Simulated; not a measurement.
Space group Pm-3m (No. 221). a = 3.463 Å, b = 3.463 Å, c = 3.463 Å, α = 90.00°, β = 90.00°, γ = 90.00°
```csv
atom,site,symmetry,x,y,z
Y,1a,m-3m,0.0000,0.0000,0.0000
Cu,1b,m-3m,0.5000,0.5000,0.5000
```

Equation of state of this YCu structure (not necessarily the ground state), with shape and atoms relaxed at each volume where symmetry leaves them free. It has no gap at any of these volumes. The calculation used DFT r2SCAN, scalar-relativistic, plane waves, PAW.

Settings: cutoff 500 eV, Γ-centred mesh 12×12×12 on the computed 2-atom cell, Gaussian smearing of 0.10 eV; no spin polarisation.

```csv
V (Å³/atom),E − E(largest V) (meV/atom),P (GPa)
19.517,3.45,5.25
20.140,-11.36,2.43
20.763,-15.97,0.00
21.386,-11.77,-2.09
22.009,0.00,-3.90
```

Fit a third-order Birch–Murnaghan equation to E(V).

V0 = 20.76 Å³/atom, B0 = 75 GPa, B0' = 3.9.

Wall-clock times with 2 atoms in the input, where recorded: r2SCAN single point (4 runs), 9.8 to 11 s each; r2SCAN cell relaxation, 44 s. They ran on one thread of Arm Neoverse V1. This isn't a like-for-like benchmark. The hosts were shared, and the program was a development build.
